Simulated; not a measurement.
Crystal: CuO.

```xyz
4
Lattice="0.1896 -2.1723 -2.0431 -2.0197 0.1063 -1.9598 2.3832 2.2858 -4.3894" Properties=species:S:1:pos:R:3 pbc="T T T"
Cu    0.1715    0.1749   -4.1029
Cu   -1.7484   -1.9559   -4.0297
O     0.4097    0.0276   -6.3425
O     0.1667    0.0172   -2.1166
```

The cell comes from a database or a generator and needn't be the stable form of this composition.

The cell isn't the ideal one: all atoms moved at random, sigma 0.1 Å a component, cell strained at random, sigma 0.1.

Base run:

| Item | Value |
| --- | --- |
| Program | unnamed code |
| Functional | r2SCAN |
| Potentials or basis | built-in PAW |
| Cutoff | 500 eV |
| Density cutoff | 2000 eV |
| k mesh | 10 × 10 × 5 |
| Occupations | fermi-dirac, width 0.05 eV |
| Spin | no spin polarisation |
| Hubbard terms | Cu d U = 4 eV |

Its results: band gap on the k mesh none (metal or under the smearing width); pressure -8.8 GPa; largest force 1.626 eV/Å.

After a change of settings the same cell gave: band gap on the k mesh none (metal or under the smearing width); pressure -10.0 GPa; largest force 1.639 eV/Å. Which change was it?
A. hubbard terms from Cu d U = 4 eV to Cu d U = 2 eV
B. functional from r2SCAN to LDA; cutoff from 500 eV to 420 eV; density cutoff from 2000 eV to 1680 eV; hubbard terms from Cu d U = 4 eV to Cu d U = 5.3 eV
C. hubbard terms from Cu d U = 4 eV to Cu d U = 8 eV
D. hubbard terms from Cu d U = 4 eV to none; hubbard projectors from ortho-atomic (the default) to none

A.

Caveats: the run has no spin polarisation; U without spin polarisation on a metal has little footing; the PAW data sets come from PBE, with cores solved anew for the run's functional, which leaves a small shift of forces and pressure; forces of over 1 eV/Å show positions far from the minimum, so gaps and moduli don't describe the material at rest.

Not every run made on this cell is shown here.

Run times: 11 timed runs behind this (inputs of 4 atoms) needed 33 to 95 s of wall time each (median 64 s), on 2 threads of Arm Neoverse V1 or Arm Neoverse V2. Of these: LDA+U band structure (2 runs), 33 to 41 s each; r2SCAN+U band structure (7 runs), 63 to 80 s each. Launch command: `dft run input.yaml --threads 2 --pin off --max-ram 5632MiB --backend cpu --events-out ev --progress --plain --runs-dir out`. Each time covers all that its run computed. The hosts were shared, and the program was a development build.
